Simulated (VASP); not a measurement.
# SnS (Fm-3m) in VASP: a series of runs

The runs below take SnS through single point, with PBE.

All numbers are computed with VASP 6.6.1; they aren't measurements. Logs are shortened: lines on timing, memory, paths and dates and some standing lists are left out, and cuts for length are marked.

## Step 1: The structure

Symmetry: Fm-3m, No. 225, cubic system. The conventional cell has a = 5.800 Å, b = 5.800 Å, c = 5.800 Å, α = 90.00°, β = 90.00°, γ = 90.00°. Sn (site symmetry m-3m) has 6 S at 2.90 Å as nearest neighbours. S (site symmetry m-3m) is surrounded by 6 Sn at 2.90 Å.

Measurements of this composition are mostly on another form, of space group No. 62.

## Step 2: Single point, PBE, spin-orbit coupling, no magnetisation

The input, INCAR:

```
SYSTEM = SnS
PREC = Accurate
ENCUT = 460
EDIFF = 1E-7
ISMEAR = 0
SIGMA = 0.02
LREAL = .False.
LASPH = .True.
NELM = 100
ALGO = Normal
ISIF = 2
LWAVE = .False.
LCHARG = .False.
MAGMOM = 0 0 0 0 0 0
LORBIT = 11
LSORBIT = .True.
GGA_COMPAT = .False.
GGA = PE
NBANDS = 36
```

The input, KPOINTS:

```
regular mesh
0
Gamma
  4 4 4
  0 0 0
```

The input, POSCAR:

```
SnS
1.0
    0.0000000000      2.9000000000      2.9000000000
    2.9000000000      0.0000000000      2.9000000000
    2.9000000000      2.9000000000      0.0000000000
Sn S
1 1
Direct
    0.5000000000      0.5000000000      0.5000000000
    0.0000000000      0.0000000000      0.0000000000
```

Potentials or basis: VASP PAW PBE potentials, release 64 (Sn_d, S).

The run is started by

```bash
> cat potpaw_PBE.64/Sn_d/POTCAR potpaw_PBE.64/S/POTCAR > POTCAR
> mpirun -np 1 vasp_ncl > vasp.out
```

OUTCAR:

```text
SYSTEM = SnS
   PREC = Accurate
   ENCUT = 460
   EDIFF = 1E-7
   ISMEAR = 0
   LREAL = .False.
   LASPH = .True.
   NELM = 100
   ISIF = 2
   LORBIT = 11
   LSORBIT = .True.
   GGA = PE

 Found      8 irreducible k-points:

 Following reciprocal coordinates:
            Coordinates               Weight
  0.000000  0.000000  0.000000      1.000000
  0.250000  0.000000  0.000000      8.000000
  0.500000  0.000000  0.000000      4.000000
  0.250000  0.250000  0.000000      6.000000
  0.500000  0.250000  0.000000     24.000000
 -0.250000  0.250000  0.000000     12.000000
   k-points           NKPTS =      8   k-points in BZ     NKDIM =      8   number of bands    NBANDS=     36
   number of dos      NEDOS =    301   number of ions     NIONS =      2
   total plane-waves  NPLWV =  27000
   dimension x,y,z NGX =    30 NGY =   30 NGZ =   30
   dimension x,y,z NGXF=    60 NGYF=   60 NGZF=   60
   ions per type =               1   1
   NGX,Y,Z   is equivalent  to a cutoff of  12.16, 12.16, 12.16 a.u.
   NGXF,Y,Z  is equivalent  to a cutoff of  24.32, 24.32, 24.32 a.u.
 SYSTEM =  SnS
   PREC   = accura    normal or accurate (medium, high low for compatibility)
   ISTART =      0    job   : 0-new  1-cont  2-samecut
   ICHARG =      2    charge: 1-file 2-atom 10-const
   ISPIN  =      1    spin polarized calculation?
   LNONCOLLINEAR =      T non collinear calculations
   LSORBIT =      T    spin-orbit coupling
   LASPH  =      T    aspherical Exc in radial PAW
   ENCUT  =  460.0 eV  33.81 Ry    5.81 a.u.   7.17  7.17  7.17*2*pi/ulx,y,z
   NELM   =    100;   NELMIN=  2; NELMDL= -5     # of ELM steps
   EDIFF  = 0.1E-06   stopping-criterion for ELM
   LREAL  =      F    real-space projection
   EDIFFG = 0.1E-05   stopping-criterion for IOM
   NSW    =      0    number of steps for IOM
   IBRION =     -1    ionic relax: 0-MD 1-quasi-New 2-CG
   NFREE  =      0    steps in history (QN), initial steepest desc. (CG)
   ISIF   =      2    stress and relaxation
   ISYM   =      2    0-nonsym 1-usesym 2-fastsym
   POTIM  = 0.5000    time-step for ionic-motion
   TEBEG  =    0.0;   TEEND  =   0.0 temperature during run
   PSTRESS=    0.0 pullay stress
   NELECT =      20.0000    total number of electrons
   NUPDOWN=      -1.0000    fix difference up-down
   EMIN   =  10.00;   EMAX   =-10.00  energy-range for DOS
   EFERMI =   0.00;   METHOD = LEGACY
   ISMEAR =     0;   SIGMA  =   0.02  broadening in eV -4-tet -1-fermi 0-gaus
   EFERMI_NEDOS =   21; number of points for ismear=-14 and -15
   IALGO  =     38    algorithm
   IMIX   =      4    mixing-type and parameters
     AMIX     =   0.40;   BMIX     =  1.00
[... 261 lines left out ...]
  in kB       -3.1303758     -3.1303758     -3.1303758     -0.0000000     -0.0000000      0.0000000
  external PRESSURE =      -3.1303758 kB  Pullay stress =       0.0000000 kB

 VOLUME and BASIS-vectors are now :
 -----------------------------------------------------------------------------
  energy-cutoff  :      460.00
  volume of cell :       48.78
      direct lattice vectors                 reciprocal lattice vectors
     0.000000000  2.900000000  2.900000000    -0.172413793  0.172413793  0.172413793
     2.900000000  0.000000000  2.900000000     0.172413793 -0.172413793  0.172413793
     2.900000000  2.900000000  0.000000000     0.172413793  0.172413793 -0.172413793

 POSITION                                       TOTAL-FORCE (eV/Angst)
 -----------------------------------------------------------------------------------
      2.90000      2.90000      2.90000        -0.000000     -0.000000      0.000000
      0.00000      0.00000      0.00000         0.000000      0.000000      0.000000
 -----------------------------------------------------------------------------------
    total drift:                                0.000000      0.000000      0.000000

  FREE ENERGIE OF THE ION-ELECTRON SYSTEM (eV)
  ---------------------------------------------------
  free  energy   TOTEN  =        -8.8628211684 eV

  energy  without entropy=       -8.8628211684  energy(sigma->0) =       -8.86282117

 Spin-Orbit-Coupling matrix elements

 Ion:    1  E_soc:     -0.0872677
 l=   1
     0.0000000    -0.0084661    -0.0084661
    -0.0084661     0.0000000    -0.0084661
    -0.0084661    -0.0084661     0.0000000
 l=   2
     0.0000000    -0.0012245     0.0000000    -0.0012245    -0.0048541
    -0.0012245     0.0000000    -0.0036405    -0.0012245    -0.0012135
     0.0000000    -0.0036405     0.0000000    -0.0036405     0.0000000
    -0.0012245    -0.0012245    -0.0036405     0.0000000    -0.0012135
    -0.0048541    -0.0012135     0.0000000    -0.0012135     0.0000000
 l=   3
     0.0000000     0.0000000     0.0000000     0.0000000     0.0000000     0.0000000     0.0000000
     0.0000000     0.0000000     0.0000000     0.0000000     0.0000000     0.0000000     0.0000000
     0.0000000     0.0000000     0.0000000     0.0000000     0.0000000     0.0000000     0.0000000
     0.0000000     0.0000000     0.0000000     0.0000000     0.0000000     0.0000000     0.0000000
     0.0000000     0.0000000     0.0000000     0.0000000     0.0000000     0.0000000     0.0000000
     0.0000000     0.0000000     0.0000000     0.0000000     0.0000000     0.0000000     0.0000000
     0.0000000     0.0000000     0.0000000     0.0000000     0.0000000     0.0000000     0.0000000

 Ion:    2  E_soc:     -0.0022812
 l=   1
     0.0000000    -0.0003802    -0.0003802
    -0.0003802     0.0000000    -0.0003802
    -0.0003802    -0.0003802     0.0000000
 l=   2
     0.0000000     0.0000000     0.0000000     0.0000000     0.0000000
     0.0000000     0.0000000     0.0000000     0.0000000     0.0000000
     0.0000000     0.0000000     0.0000000     0.0000000     0.0000000
     0.0000000     0.0000000     0.0000000     0.0000000     0.0000000
     0.0000000     0.0000000     0.0000000     0.0000000     0.0000000
 l=   3
     0.0000000     0.0000000     0.0000000     0.0000000     0.0000000     0.0000000     0.0000000
     0.0000000     0.0000000     0.0000000     0.0000000     0.0000000     0.0000000     0.0000000
     0.0000000     0.0000000     0.0000000     0.0000000     0.0000000     0.0000000     0.0000000
     0.0000000     0.0000000     0.0000000     0.0000000     0.0000000     0.0000000     0.0000000
     0.0000000     0.0000000     0.0000000     0.0000000     0.0000000     0.0000000     0.0000000
     0.0000000     0.0000000     0.0000000     0.0000000     0.0000000     0.0000000     0.0000000
     0.0000000     0.0000000     0.0000000     0.0000000     0.0000000     0.0000000     0.0000000

 total charge

# of ion       s       p       d       tot
------------------------------------------
    1        1.375   0.659   9.997  12.031
    2        1.374   2.280   0.000   3.654
--------------------------------------------------
tot          2.749   2.939   9.997  15.685

 magnetization (x)

# of ion       s       p       d       tot
------------------------------------------
    1        0.000   0.000   0.000   0.000
    2       -0.000   0.000   0.000  -0.000
--------------------------------------------------
tot         -0.000   0.000   0.000   0.000

 magnetization (y)

# of ion       s       p       d       tot
------------------------------------------
    1        0.000   0.000   0.000   0.000
    2        0.000   0.000   0.000   0.000
--------------------------------------------------
tot          0.000   0.000   0.000   0.000

 magnetization (z)

# of ion       s       p       d       tot
------------------------------------------
    1        0.000  -0.000   0.000  -0.000
    2        0.000   0.000   0.000   0.000
--------------------------------------------------
tot          0.000  -0.000   0.000  -0.000
```

stdout:

```text
POSCAR found type information on POSCAR SnS
 POSCAR found :  2 types and       2 ions
 scaLAPACK will be used
 LDA part: xc-table for (Slater+PW92), standard interpolation
 POSCAR, INCAR and KPOINTS ok, starting setup
 FFT: planning ... GRIDC
 FFT: planning ... GRID_SOFT
 FFT: planning ... GRID
 WAVECAR not read
 entering main loop
```

It took 21 s on 1 thread of AMD EPYC 9R45 (Zen 5), shared host; peak memory 0.24 GiB.

These settings aren't checked as converged: the numbers below hold their error.

What came out:

```
Free energy                                           : -8.8628 eV
Pressure                                              : -0.3 GPa
Valence electrons inside the program's atomic spheres : Sn 12.03; S 3.65
```

Caveat: the k mesh is coarse (spacing up to 0.47 Å⁻¹), so the values aren't converged.

## Step 3: Single point, PBE, spin-orbit coupling, no magnetisation

Edit INCAR of step 2 so:

```diff
@@ -2,3 +2,3 @@
 PREC = Accurate
-ENCUT = 460
+ENCUT = 340
 EDIFF = 1E-7
```

The input, KPOINTS:

```
regular mesh
0
Gamma
  5 5 5
  0 0 0
```

POSCAR is that of step 2.

Potentials or basis: VASP PAW PBE potentials, release 64 (Sn_d, S).

The run is started by

```bash
> cat potpaw_PBE.64/Sn_d/POTCAR potpaw_PBE.64/S/POTCAR > POTCAR
> mpirun -np 1 vasp_ncl > vasp.out
```

Wall time 20 s (1 thread of AMD EPYC 9R45 (Zen 5), shared host); peak memory 0.2 GiB.

These settings aren't checked as converged: the numbers below hold their error.

Results:

* Free energy: -8.8473 eV
* Pressure: 0.7 GPa
* Valence electrons inside the program's atomic spheres: Sn 12.04; S 3.67

Caveat: the k mesh is coarse (spacing up to 0.38 Å⁻¹), so the values aren't converged; this odd mesh misses L, where the gap lies, so gap, dielectric constants and Born charges aren't listed.

## Step 4: Single point, PBE, spin-orbit coupling, no magnetisation

Edit INCAR of step 3 so:

```diff
@@ -2,3 +2,3 @@
 PREC = Accurate
-ENCUT = 340
+ENCUT = 280
 EDIFF = 1E-7
```

The input, KPOINTS:

```
regular mesh
0
Gamma
  6 6 6
  0 0 0
```

POSCAR is that of step 3.

The run is started by

```bash
> cat potpaw_PBE.64/Sn_d/POTCAR potpaw_PBE.64/S/POTCAR > POTCAR
> mpirun -np 1 vasp_ncl > vasp.out
```

Run time: 17 s. Hardware: 1 thread of AMD EPYC 9R45 (Zen 5), shared host; peak memory 0.17 GiB.

These settings aren't checked as converged: the numbers below hold their error.

Results:

- Free energy: -8.8284 eV
- Valence electrons inside the program's atomic spheres: Sn 12.03; S 3.67

Caveat: the cutoff is under 1.25 times the usual one of these potentials, so pressure, stress and relaxed cells hold a basis-set (Pulay) error.

## Step 5: Single point, PBE, spin-orbit coupling, no magnetisation

Edit INCAR of step 4 so:

```diff
@@ -2,3 +2,3 @@
 PREC = Accurate
-ENCUT = 280
+ENCUT = 460
 EDIFF = 1E-7
```

The input, KPOINTS:

```
regular mesh
0
Gamma
  5 5 5
  0 0 0
```

POSCAR is that of step 4.

Potentials or basis: VASP PAW PBE potentials, release 64 (Sn_d, S).

The run is started by

```bash
> cat potpaw_PBE.64/Sn_d/POTCAR potpaw_PBE.64/S/POTCAR > POTCAR
> mpirun -np 1 vasp_ncl > vasp.out
```

OUTCAR:

```text
SYSTEM = SnS
   PREC = Accurate
   ENCUT = 460
   EDIFF = 1E-7
   ISMEAR = 0
   LREAL = .False.
   LASPH = .True.
   NELM = 100
   ISIF = 2
   LORBIT = 11
   LSORBIT = .True.
   GGA = PE

 Found     10 irreducible k-points:

 Following reciprocal coordinates:
            Coordinates               Weight
  0.000000  0.000000  0.000000      1.000000
  0.200000  0.000000  0.000000      8.000000
  0.400000  0.000000  0.000000      8.000000
  0.200000  0.200000  0.000000      6.000000
  0.400000  0.200000  0.000000     24.000000
[... 358 lines left out ...]
     0.0000000     0.0000000     0.0000000     0.0000000     0.0000000
     0.0000000     0.0000000     0.0000000     0.0000000     0.0000000
 l=   3
     0.0000000     0.0000000     0.0000000     0.0000000     0.0000000     0.0000000     0.0000000
     0.0000000     0.0000000     0.0000000     0.0000000     0.0000000     0.0000000     0.0000000
     0.0000000     0.0000000     0.0000000     0.0000000     0.0000000     0.0000000     0.0000000
     0.0000000     0.0000000     0.0000000     0.0000000     0.0000000     0.0000000     0.0000000
     0.0000000     0.0000000     0.0000000     0.0000000     0.0000000     0.0000000     0.0000000
     0.0000000     0.0000000     0.0000000     0.0000000     0.0000000     0.0000000     0.0000000
     0.0000000     0.0000000     0.0000000     0.0000000     0.0000000     0.0000000     0.0000000

 total charge

# of ion       s       p       d       tot
------------------------------------------
    1        1.396   0.643   9.998  12.037
    2        1.368   2.300   0.000   3.667
--------------------------------------------------
tot          2.764   2.942   9.998  15.704

 magnetization (x)

# of ion       s       p       d       tot
------------------------------------------
    1        0.000   0.000   0.000   0.000
    2       -0.000   0.000   0.000  -0.000
--------------------------------------------------
tot         -0.000   0.000   0.000   0.000

 magnetization (y)

# of ion       s       p       d       tot
------------------------------------------
    1       -0.000  -0.000   0.000  -0.000
    2       -0.000   0.000   0.000  -0.000
--------------------------------------------------
tot         -0.000  -0.000   0.000  -0.000

 magnetization (z)

# of ion       s       p       d       tot
------------------------------------------
    1       -0.000   0.000   0.000  -0.000
    2        0.000   0.000   0.000   0.000
--------------------------------------------------
tot         -0.000   0.000   0.000  -0.000
```

stdout:

```text
POSCAR found type information on POSCAR SnS
 POSCAR found :  2 types and       2 ions
 scaLAPACK will be used
 LDA part: xc-table for (Slater+PW92), standard interpolation
 POSCAR, INCAR and KPOINTS ok, starting setup
 FFT: planning ... GRIDC
 FFT: planning ... GRID_SOFT
 FFT: planning ... GRID
 WAVECAR not read
 entering main loop
```

It took 24 s on 1 thread of AMD EPYC 9R45 (Zen 5), shared host; peak memory 0.24 GiB.

The run converged, but some of its settings lie outside the range that counts as converged, so its numbers aren't taken as properties of the crystal.

Results:

| Quantity | Value |
| --- | --- |
| Free energy | -8.8493 eV |
| Pressure | 1.0 GPa |
| Valence electrons inside the program's atomic spheres | Sn 12.04; S 3.67 |

Caveat: the k mesh is coarse (spacing up to 0.38 Å⁻¹), so the values aren't converged; this odd mesh misses L, where the gap lies, so gap, dielectric constants and Born charges aren't listed.

## Step 6: For comparison

An earlier run on the cell as given: functional PBEsol; potentials or basis VASP PAW PBE potentials, release 64 (Sn_d, S); cutoff 520 eV; k mesh 8 × 8 × 8; occupations fermi-dirac, width 0.05 eV; no spin polarisation.

- Pressure: -1.8 GPa
- Band gap on the k mesh: 0.67 eV, indirect (least direct gap 0.72 eV)
